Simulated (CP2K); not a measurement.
**TiW under changes of volume**

One of the cells (16.055 Å³/atom); the others are scaled copies at fixed shape and fractional positions:

```
W Ti
1.0
     2.76104    0.00000    0.00000
    -0.92118    2.60284    0.00000
     0.00000    0.00000    4.46812
W Ti
1 1
Direct
  0.50000 0.50000 0.50000
  0.00000 0.00000 0.00000
```

The cell comes from a database or a generator and needn't be the stable form of this composition.

```yaml
Program: CP2K 2026.2
Functional: PBEsol
Potentials_or_basis: POTENTIAL_UZH W GTH-PBE-q14, Ti GTH-PBE-q12; TZVP-MOLOPT-PBE-GTH basis
Density_cutoff: 6123 eV
k_mesh: 10 × 10 × 6
Occupations: fermi-dirac, width 0.05 eV
Spin: no spin polarisation
```

```csv
volume (Å³/atom),energy over the lowest point (meV/atom),pressure (GPa)
15.092,14.01,8.4
15.413,2.40,3.5
15.734,0.00,-0.9
16.055,5.96,-4.9
16.376,19.53,-8.5
16.697,?,?
17.018,66.81,-14.8
```

**Question.** What does the run at 16.697 Å³/atom give?

**Answer.** Energy over the lowest point 40.02 meV/atom; pressure -11.8 GPa.

Worked out: A Birch-Murnaghan fit of order 3 (a polynomial in V^(-2/3)) to the other rows has its minimum at 15.66 Å³/atom with B0 = V·E''(V) = 208 GPa and B' = 3.6 at fixed shape and positions, which overstates the stiffness. It gives 40.02 meV/atom at 16.697 Å³/atom, against the run's 40.02, and -dE/dV = -11.8 GPa, against -11.8.

Energies are extrapolated to zero smearing.

Caveats: the potentials were made for another functional, which shifts forces and pressure; the basis of atomic orbitals isn't converged, which shifts pressures, moduli and gaps.

Time and hardware: 7 timed runs behind this (PBEsol single point; inputs of 2 atoms) took 2.3 to 3.5 min of wall time each (median 3 min), on one thread of AMD EPYC 7R43 (Zen 3). Launch command: `OMP_NUM_THREADS=1 cp2k.psmp -i tiw_eos.inp -o tiw_eos.out`. The hosts were shared with other jobs, which can slow a run.
